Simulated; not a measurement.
# HfRu: strain energy, fitted

HfRu, Pm-3m, a = 3.248 Å. The structure is a COD entry; whether it is the stable form wasn't checked. The program: PBE, PAW, 420 eV, Γ-centred 14×14×14 mesh on 2 atoms, Gaussian smearing 0.10 eV; no spin polarisation. Series: uniaxial strain along c, with a, b and atoms relaxed; x is the strain in per cent. y is the free energy over the unstrained cell, V0 = 17.135 Å³/atom.

| x (%) | y (meV/atom) |
| --- | --- |
| -3.0 | ? |
| -2.0 | 7.05 |
| -1.0 | 1.72 |
| 0.0 | 0.00 |
| 1.0 | 1.67 |
| 2.0 | 6.50 |
| 3.0 | 14.33 |

Question: Fit y = c2 x² + c3 x³ to the other rows, turn c2 into a modulus, and predict the missing energy.

Answer: Least squares on the rows shown. y = 1.6941 x² − 0.034004 x³. In eV per unit strain² c2 is 16.94; this is Young's modulus along the axis (E = ½ Y V0 ε²): 2 × 16.94 × 160.2 / (17.135) = 317 GPa. At x = -3.0 the fit asked for gives 16.17 meV/atom. The run gave 16.24 meV/atom, so the fit is 0.07 meV/atom too low, a small miss on the scale of the series.

Spin–orbit coupling is left out, which can shift energies with elements as heavy as these.

Wall times with 2 atoms in the input, where recorded: PBE single point, 3.4 s; PBE cell relaxation (6 runs), 35 to 36 s each. They ran on one thread (processor not recorded). This isn't a like-for-like benchmark. The program was a development build.
